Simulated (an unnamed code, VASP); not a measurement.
# GaSb in two plane-wave programs, part 2 of 2

One calculation is typed for both programs; each brings its own data sets. How far apart do they land? The cell is taken from a series of runs on this material, whose earlier steps may have relaxed, scaled, displaced or heated it; both programs get it as it stands.

VASP 6.6.1 and the unnamed code.

So far: Starting point; VASP: zone-centre phonons, PBEsol.

## Step 3: unnamed code: zone-centre phonons, PBEsol

Level of this step: the unnamed code beside VASP: Kohn-Sham DFT, plane waves, PBEsol (unnamed code).

The unnamed code runs on its PAW soft_1 files.

The same cell, functional, mesh and smearing now go to the unnamed code, which takes its cutoff from its data sets.

input.yaml reads:

```yaml
crystal:
  lattice:
    - [0.0, 3.1779990462, 2.9404916498]
    - [3.1779990462, 0.0, 2.9404916498]
    - [3.1779990462, 3.1779990462, 0.0]
  atoms:
    - { symbol: Ga, position: [0.0, 0.0, 0.0] }
    - { symbol: Sb, position: [0.75, 0.75, 0.75] }
kpoints:
  mp_grid: { grid: [12, 12, 12] }
hamiltonian:
  xc: pbesol
  pseudopotentials: { kind: paw, paw: { folder: soft_1 }, xc_functional: pbe }
scf:
  occupations: { method: methfessel_paxton, width: 0.2 }
output:
  eigenvalues: true
phonons:
  method: dfpt
```

Launch:

```bash
$ dft run input.yaml --threads 4 --pin off --max-ram 10240MiB --backend cpu --events-out ev --progress --plain --runs-dir out
```

Numbers of over 12 decimals in the logs are rounded to 6 here.

Log:

```text
zone centre: on kpoints.mp_grid the ground state, and the responses unless they are solved on pairs of k-points, stand on 280 of the mesh's 1728 k-points, reduced under 4 symmetry operations, with k and −k counted as one. Each operation leaves every solved displacement unchanged or reverses it
Engine: dft, aarch64-unknown-linux-gnu
Pseudopotentials: kind: paw
Pseudopotential: Ga, paw, valence charge 13, recommended cutoff 420 eV (normal), soft_1/Ga.paw
Pseudopotential: Sb, paw, valence charge 15, recommended cutoff 420 eV (normal), soft_1/Sb.paw
Functional definition: PBEsol
  exchange = pbesol_x
  correlation = pbesol_c
Crystal: 2 atoms, lattice volume = 59.396 Å³
Basis set: ecut = 420 eV, 1169 PW (Γ), exchange–correlation on 64×64×64 points (8 copies of the dense FFT grid, shifted against one another)
Bands: 18, of which v1, the nominal top of the filled ones, is band 14 counted from 1 (13 counted from 0)
Symmetry: 8 space group operations
k-points: 280 of 1728 (irreducible under 4 space group operations, time reversal used)
Non-local potential: Ga, projectors of the file, l = 0: 2, l = 1: 2, l = 2: 3, l = 3: 1
Non-local potential: Sb, projectors of the file, l = 0: 2, l = 1: 2, l = 2: 2, l = 3: 1
PAW form: soft (Blöchl's): semilocal exchange-correlation on the pseudo side does not see the compensation charge
PAW frozen core: Ga, regenerated for the run's functional, and the local potential with it (the file was generated under x = pbe(κ = 0.804, μ = 0.219515), c = pbe(β = 0.066725))
PAW frozen core: Sb, regenerated for the run's functional, and the local potential with it (the file was generated under x = pbe(κ = 0.804, μ = 0.219515), c = pbe(β = 0.066725))
PAW one-centre angular grid: Ga, 590 points (default); XC on 64 Gauss nodes
PAW one-centre angular grid: Sb, 590 points (default); XC on 64 Gauss nodes
Initial density: superposition of atomic densities (chi_scale 0.1, normalization cell, long waves kept (reshape's long-wave potential 0.00 eV rms))
Initial wavefunctions: pseudopotential atomic-orbital guess
Functional: x = pbesol(κ = 0.804, μ = 0.123457), c = pbesol(β = 0.046)
SCF iter   1: F=—  HF=-10151.656281 eV  |F-HF|=—  |Δ(HF+E_count)|=         —  Δρ=3.05e-2  dr2=3.91e-1  ethr=3.10e-3  ⟨swp⟩=5.6  Hψ=25525  notcnv=0
preconditioner: auto → none  [insulator: Δε(μ)=0.187 eV  Ē_g=14.547 eV  σ=0.200 eV  W_gap=0.70  n_scr=14 (ndim 8)  ℏωp=20.4 eV  f_vac=0.010  D(μ)=0.06/eV (n_scr^D=0)  ε∞_Penn≈3.0]
SCF iter   2: F=—  HF=-10151.581880 eV  |F-HF|=—  |Δ(HF+E_count)|=   7.44e-2  S|Δr|=    0.00e0  Δρ=1.38e-2  dr2=6.67e-2  ethr=1.40e-3  ⟨swp⟩=2.0  Hψ=8385  notcnv=0
SCF iter   3: F=—  HF=-10151.579840 eV  |F-HF|=—  |Δ(HF+E_count)|=   2.04e-3  S|Δr|=    0.00e0  Δρ=4.94e-3  dr2=1.48e-2  ethr=2.38e-4  ⟨swp⟩=2.0  Hψ=8074  notcnv=0
SCF iter   4: F=—  HF=-10151.573306 eV  |F-HF|=—  |Δ(HF+E_count)|=   6.53e-3  S|Δr|=    0.00e0  Δρ=7.59e-4  dr2=1.88e-4  ethr=5.28e-5  ⟨swp⟩=2.0  Hψ=7560  notcnv=0
SCF iter   5: F=—  HF=-10151.573289 eV  |F-HF|=—  |Δ(HF+E_count)|=   1.63e-5  S|Δr|=    0.00e0  Δρ=3.45e-4  dr2=2.53e-5  ethr=6.72e-7  ⟨swp⟩=2.0  Hψ=7566  notcnv=0
SCF iter   6: F=—  HF=-10151.573291 eV  |F-HF|=—  |Δ(HF+E_count)|=   2.22e-6  S|Δr|=    0.00e0  Δρ=3.10e-5  dr2=4.19e-7  ethr=9.03e-8  ⟨swp⟩=2.0  Hψ=8781  notcnv=0
SCF iter   7: F=—  HF=-10151.573292 eV  |F-HF|=—  |Δ(HF+E_count)|=   6.59e-7  S|Δr|=    0.00e0  Δρ=6.37e-6  dr2=2.06e-8  ethr=1.50e-9  ⟨swp⟩=2.0  Hψ=8969  notcnv=0
SCF iter   8: F=—  HF=-10151.573292 eV  |F-HF|=—  |Δ(HF+E_count)|=   1.97e-8  S|Δr|=    0.00e0  Δρ=1.01e-6  dr2=6.21e-10  ethr=7.37e-11  ⟨swp⟩=2.2  Hψ=7447  notcnv=0
SCF iter   9: F=—  HF=-10151.573292 eV  |F-HF|=—  |Δ(HF+E_count)|=  4.93e-10  S|Δr|=    0.00e0  Δρ=1.71e-7  dr2=1.09e-11  ethr=2.22e-12  ⟨swp⟩=2.0  Hψ=8970  notcnv=0
SCF iter  10: F=-10151.573292 eV  HF=-10151.573292 eV  |F-HF|=1.82e-12  |Δ(HF+E_count)|=  3.64e-12  S|Δr|=    0.00e0  Δρ=3.90e-8  dr2=1.13e-12  ethr=1.00e-12  ⟨swp⟩=5.8  Hψ=21429  notcnv=0
SCF 1 converged in 10 iterations: F = -10151.573292 eV  dr2 = 1.13e-12
  greatest PAW one-centre occupation: 0.996 electrons in one spin orbital (limit 2), on the Sb atom at site 1 (counted from 0), in its partial waves of l = 2
DFPT response loops at Γ: preconditioner auto → Kerker (q_TF=auto, 2.407 Å⁻¹) (partly filled bands, converged f_vac=0.083); β = 1.00, the filter's whole step (`scf.mixing.beta` (0.50) is not read by the response loops under this deck's `scf.mixing.preconditioner`; to damp them name `kerker` or `kerker_dos`, under which they read `scf.mixing.beta`, and type it under 1.00, their step now; both keys bind the ground state too); Broyden in place of MSR1
SCF converged after 10 iterations
Stability not checked: this state was not tested for a lower state beside it, because cold or Methfessel-Paxton smearing, or corrected tetrahedra, fill the levels in a way that the test cannot read (fill_not_monotonic; see scf.lower_state_search)
Free energy (F): -10151.573292 eV
Harris-Foulkes:  -10151.573292 eV  (|F-HF|=1.82e-12)
Internal energy: -10151.573677 eV  (E = F + TS)
E sigma→0 (E₀):  -10151.573388 eV
Entropy (-TS):   0.000385 eV (0.192 meV/atom)
Fermi energy:    7.319317 eV
Step filling:    the computed levels leave a gap of 0.1920 eV = 1.0 smearing widths at the electron count; against every level under it full and every level over it empty, smearing changes F+E_penalty+E_count by +0.232 meV and its σ→0 estimate by +0.135 meV
--- Per-component energies (eV) ---
  E_band       = -272.364127
  E_kinetic    = 274.623186
  E_local      = -3425.676380  (includes V_loc(G=0)·N_el)
  E_nonlocal   = 299.216309
  E_hartree    = 1744.936859
  E_xc         = -159.900570
  E_vxc        = -145.424989  (∫ρ·V_xc dr)
  E_paw        = -6420.224269  (= ΣΔE_a)
  E_vpaw       = -764.975901  (= ΣTr[D̂ρ^β])
  E_aug_tail   = -0.000069  (compensation charges beyond the density's cutoff)
  E_ewald      = -2465.743576
  E_core_change = 1.194834  (= ΣΔE_core)
  E_smearing   = 0.000385  (= −TS)
  E_closure    = -0.000000  (closes the sum)
  Σ components = -10151.573292   (vs F -10151.573292, Δ=0.00e0)
--- Band table (eV; the first three rows and the last of 280) ---
  k-point 0: bands = [... 10 lower, -4.0376, 6.8942, 7.0732, 7.0732, 7.4606, 9.8696, 10.0895, 10.0895]
  k-point 1: bands = [... 10 lower, -3.9691, 5.7823, 6.9467, 7.2250, 7.9259, 9.9749, 10.2419, 10.3398]
  k-point 2: bands = [... 10 lower, -3.7680, 4.4724, 6.6559, 6.9998, 8.0543, 10.3749, 10.5554, 11.1107]
  k-point 279: bands = [... 10 lower, -1.5760, 0.7964, 4.4719, 4.4719, 7.7319, 8.1685, 15.6891, 15.6891]
--- Phonons (Γ-DFPT): 4 representative perturbations + reference, on 280 of 1728 k-points (Σ response iterations 12) ---
  k mesh reduced under 4 symmetry operations, with k and −k counted as one. Each operation leaves every solved displacement unchanged or reverses it
  ASR residual: 4.492e-5 → 0.000e0 eV/Å²; symmetrization residual: 1.610e-5 eV/Å²
  ASR residual per site (eV/Å²): 2.84e-5 4.49e-5
  Γ frequencies (cm⁻¹): 0.00 0.00 0.00 205.64 205.64 206.05
  non-analytic LO–TO correction: not included (Born effective charges unavailable; polar crystals: no LO–TO splitting at Γ)
```

Wall time 35 s (4 threads of Arm Neoverse V1, shared host); peak memory 1.1 GiB.

In the SCF lines HF is the Harris–Foulkes energy and dr2 the Hartree energy of the density residual, in eV; the loop may stop once dr2 is under the threshold and the program's other checks hold. Hψ counts applications of the Hamiltonian.

## Step 4: Side by side

Known differences besides the potentials themselves: the data sets hold 28 valence electrons in the unnamed code (on its PAW soft_1 files) and 18 in VASP; the cutoff is 420 eV in the unnamed code and 500 eV in VASP; the unnamed code makes its cores anew for this functional, VASP keeps those of its PBE data sets. Total energies have different zeros and are not compared.

The two programs side by side:

```csv
quantity,unnamed code,VASP,difference
optical mode 1 to 2 (cm⁻¹),205.6,207.0,-0.65 %
optical mode 3 (cm⁻¹),206.1,207.3,-0.60 %
```

Modes are paired by rising frequency, not by their patterns, so a pair may set unlike modes beside each other; they are those without the splitting of longitudinal modes.

## Step 5: Summary of results

* r.m.s. difference of the optical zone-centre modes, each program's sorted by frequency (zone-centre phonons, PBEsol): 1.3 cm⁻¹
* difference in optical mode 1 to 2 (zone-centre phonons, PBEsol): -0.6 %

What this shows: The r.m.s. difference of the optical zone-centre modes, each program's sorted by frequency is 1.3 cm⁻¹ (zone-centre phonons, PBEsol). The data sets hold unlike numbers of valence electrons (28 in the unnamed code and 18 in VASP), so part of the differences may come from the potentials. Among the rows given in per cent, the largest difference of the zone-centre phonons, PBEsol pair is in optical mode 1 to 2, -0.6 %. How closely two codes agree says nothing of how well the functional describes the real material.

[Lines on the potential files, build, host, timing and source positions are cut from VASP's logs without a mark.]

[Logs are printed without paths, hosts, clocks, repeated set-up lines and the standing remarks that a program may print on its own settings, such as how far it seeks lower states.]

[Hosts, paths, dates, database ids (printed as entryN), source tags and the programs' standing remarks are cut or masked in the printed files.]

[VASP runs that did not converge can be left out without a line of their own.]
